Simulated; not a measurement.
The system is CuPd (Skaergaardite).

```
CELL_PARAMETERS angstrom
2.98800 0.00000 0.00000
0.00000 2.98800 0.00000
0.00000 0.00000 2.98800
ATOMIC_POSITIONS crystal
Pd 0.50000 0.50000 0.50000
Cu 0.00000 0.00000 0.00000
```

Base run:

* Program: an electronic-structure code
* Functional: PBEsol
* Potentials or basis: all-electron LAPW, scalar-relativistic
* Cutoff: 296 eV
* Density cutoff: 1185 eV
* Basis error allowed: 0.001 eV/atom
* k mesh: 9 × 9 × 9
* Occupations: fermi-dirac, width 0.05 eV
* Spin: no spin polarisation

Its results: pressure -4.6 GPa.

**Question.** The run is repeated on the same cell with these changes: functional from PBEsol to LDA. What comes out?

**Answer.** Pressure -10.5 GPa.

LDA binds more tightly than PBEsol, so the same cell stands under less pressure.

Not every run made on this cell is shown here.

Timing: of two timed runs behind this (inputs of 2 atoms), the shorter took 14 s of wall time and the longer 22 s, on one thread of Arm Neoverse N1 or Arm Neoverse V2. The hosts were shared, and the program was a development build.
